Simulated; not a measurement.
A plane-wave DFT run (scalar-relativistic PAW potentials unless the input names others): input and command.

```yaml
crystal:
  lattice:
    - [1.8048137541, -1.8048137541, 0.0]
    - [1.8048137541, 0.0, -1.8048137541]
    - [10.6833566315, 10.6833566315, 10.6833566315]
  atoms:
    - { symbol: B, position: [1.0, 0.0, 0.2674609895] }
    - { symbol: B, position: [0.3333333333, 0.3333333333, 0.1548363518] }
    - { symbol: B, position: [0.6666666667, 0.6666666667, 0.3800856271] }
    - { symbol: B, position: [1.0, 1.0, 0.6053349024] }
    - { symbol: B, position: [0.3333333333, 0.3333333333, 0.4927102647] }
    - { symbol: B, position: [0.6666666667, 0.6666666667, 0.0422117142] }
    - { symbol: "N", position: [0.6666666667, 0.6666666667, 0.2956171489] }
    - { symbol: "N", position: [0.0, 0.0, 0.1829925112] }
    - { symbol: "N", position: [0.3333333333, 0.3333333333, 0.4082417865] }
    - { symbol: "N", position: [0.6666666667, 0.6666666667, 0.6334910618] }
    - { symbol: "N", position: [0.0, 0.0, 0.5208664242] }
    - { symbol: "N", position: [0.3333333333, 0.3333333333, 0.0703678736] }
basis:
  ecutwfc: 500
kpoints:
  mp_grid: { grid: [0, 10, 2] }
hamiltonian:
  xc: r2scan
scf:
  occupations: { method: gaussian, width: 0.05 }
  max_iter: 60
output:
  forces: true
  eigenvalues: true
  stress: true
```

```bash
dft run input.yaml --threads 2 --pin off --max-ram 5120MiB --backend cpu --events-out ev --progress --plain --runs-dir out
```

Q: What is wrong with this input?

A: The program refuses it, because of a mesh with a zero (kpoints.mp_grid.grid: [10, 10, 2] → [0, 10, 2]). With the sound run's settings it is accepted.

Abridged log:
```
Error: invalid value for `kpoints.mp_grid.grid`: each dimension must be in 1..=255
```